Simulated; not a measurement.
MgSiP₂ (started from an entry of an open crystallographic database), relaxed with r2SCAN. The symmetry is I-42d (No. 122, tetragonal); a = 5.720 Å, c = 10.201 Å in the conventional setting, 20.86 Å³ an atom. Mg is surrounded by 4 P at 2.54 Å; Si is surrounded by 4 P at 2.25 Å; P is surrounded by 2 Si at 2.25 Å and 2 Mg at 2.54 Å.

4 runs of a PAW code on this cell differ in the functional (and in the settings that go with it). Levels are in eV from each run's valence top; v1 is the last filled band, c1 the first empty one.

Run A, mean stress +1.3 GPa (compression positive):
```tsv
point	v5	v3	v1	c1	c2	c3
Γ	-1.67	-0.28	0.00	1.35	2.45	2.90
X	-1.66	-0.85	-0.36	2.35	2.35	3.43
P	-1.88	-0.73	-0.72	2.66	2.66	3.27
```

Run B, mean stress -0.4 GPa (compression positive):
```tsv
point	v5	v3	v1	c1	c2	c3
Γ	-1.89	-0.31	0.00	2.67	3.91	4.49
X	-1.83	-0.96	-0.43	3.83	3.83	4.99
P	-2.06	-0.83	-0.83	4.16	4.16	4.82
```

Run C, mean stress -0.2 GPa (compression positive):
```tsv
point	v5	v3	v1	c1	c2	c3
Γ	-1.85	-0.30	0.00	2.00	3.23	3.83
X	-1.81	-0.94	-0.42	3.15	3.15	4.30
P	-2.03	-0.81	-0.80	3.47	3.47	4.13
```

Run D, mean stress 0.0 GPa (compression positive):
```tsv
point	v5	v3	v1	c1	c2	c3
Γ	-1.73	-0.29	0.00	1.62	2.84	3.52
X	-1.72	-0.88	-0.38	2.74	2.74	3.85
P	-1.93	-0.76	-0.74	3.01	3.01	3.70
```

Problem. Match the runs to PBE, r2SCAN, HSE06, PBE0.

Solution. A is PBE, B is PBE0, C is HSE06, D is r2SCAN. In order of the gap: PBE 1.35, r2SCAN 1.62, HSE06 2.00, PBE0 2.67 eV.

No spin polarisation and no zero-point or thermal motion.

The stress of a hybrid is loosely converged in these runs.

The meshes of the hybrids are coarse, so their gaps aren't converged to the digits shown.

Wall-clock times with 8 atoms in the input: PBE band structure, 15 s on 2 threads; r2SCAN single point, 16 s on 2 threads; PBE0 single point, 31 s on one NVIDIA H100 GPU, with 2 threads; r2SCAN relaxation, 39 s on 2 threads; PBE relaxation, 49 s on 2 threads; HSE06 single point, 54 s on one NVIDIA H100 GPU, with 2 threads. They ran on 2 threads of AMD EPYC 7R13 (Zen 3), plus one NVIDIA H100 GPU for 2 of the runs. This isn't a like-for-like benchmark. The hosts were shared, so the times are rough. The program was a development build.
